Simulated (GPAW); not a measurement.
I:

```
I
1.0
     4.56978    0.00000    0.00000
     3.34520    2.98369    0.00000
     1.22458    0.23778    2.97420
I
1
Direct
  0.00000 0.00000 0.00000
```

- Program: GPAW 26.7.0
- Task: relaxation of cell and atoms
- Functional: PBEsol
- Potentials or basis: PAW data sets generated in the run's folder for this functional
- Cutoff: 600 eV
- Basis: pw
- k mesh: 7 × 7 × 7
- Occupations: fermi-dirac, width 0.05 eV
- Spin: no spin polarisation

At the start: pressure -1.2 GPa; volume 40.55 Å³/atom.

Problem. Where does the relaxation end?

Solution. Over 8 steps the energy falls by 8.2 meV/atom and the volume is 38.06 Å³/atom (-6.1 %); space group Fmmm (No. 69, to 0.05 Å).

Step by step:
```csv
step,energy change (eV),largest force (eV/Å),pressure (GPa),volume (Å³)
1,0.0000,0.0000,-1.17,40.55
2,-0.0040,0.0000,-0.74,40.04
3,-0.0064,0.0000,-0.02,39.23
4,-0.0065,0.0000,-0.06,39.23
5,-0.0075,0.0000,-0.23,38.92
6,-0.0079,0.0000,-0.20,38.47
7,-0.0081,0.0000,-0.08,38.14
8,-0.0082,0.0000,-0.02,38.06
```

Final structure:
```
I
1.0
     4.41845   -0.01610    0.01744
     3.22391    2.93128    0.05149
     1.19454    0.26883    2.93536
I
1
Direct
  0.00000 0.00000 0.00000
```

Caveat: the real-space grid changes only in steps as the cell moves; an odd number of electrons without spin polarisation forces a metal; a magnetic or distorted state may lie lower.

The PBEsol cell relaxation behind this took 4.7 min of wall time on one thread of Intel Xeon 6975P-C (Granite Rapids). The host was shared with other jobs, which can slow a run.
